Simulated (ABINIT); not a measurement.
Runs of ABINIT 10.8.3 (patched build) on Ti2C. The structure is trigonal, space group R-3m (No. 166). Conventional cell: a = 3.081 Å, b = 3.081 Å, c = 14.441 Å, α = 90.00°, β = 90.00°, γ = 120.00°. Around Ti (site symmetry 3m) lie 3 C at 2.11 Å. C (site symmetry -3m) is surrounded by 6 Ti at 2.11 Å. The cell comes from a database or a generator and needn't be the stable form of this composition.

| level | gap on the mesh (eV) | pressure (GPa) | largest force (eV/Å) |
| --- | --- | --- | --- |
| RPBE | none | (b) | (c) |
| revPBE | none | 3.7 | 0.14 |
| WC | none | -3.7 | 0.11 |
| r2SCAN | none | 3.2 | 0.04 |
| PW91 | none | (a) | 0.04 |

Alike in all rows: task single point; potentials or basis JTH PAW PBE v2.0; no spin polarisation; cell as given; k mesh 10 × 10 × 10; cutoff (eV) 626; smearing fermi-dirac 0.05 eV.

Question: Fill in the values left out.

Answer: (a) 0.8; (b) 4.6; (c) 0.17.

Caveats: the PAW data sets were made with another functional, which shifts forces and pressure a little.

A gap of «none» marks a metal or a gap under the smearing width.

Wall time of the runs with 3 atoms in the input: revPBE single point, 4.3 min; WC single point, 4.3 min; RPBE single point, 4.4 min; PW91 single point, 4.5 min; r2SCAN single point, 16 min. They ran on one thread of Arm Neoverse V1. The times give a sense of scale, and aren't a controlled comparison. The hosts were shared with other jobs.
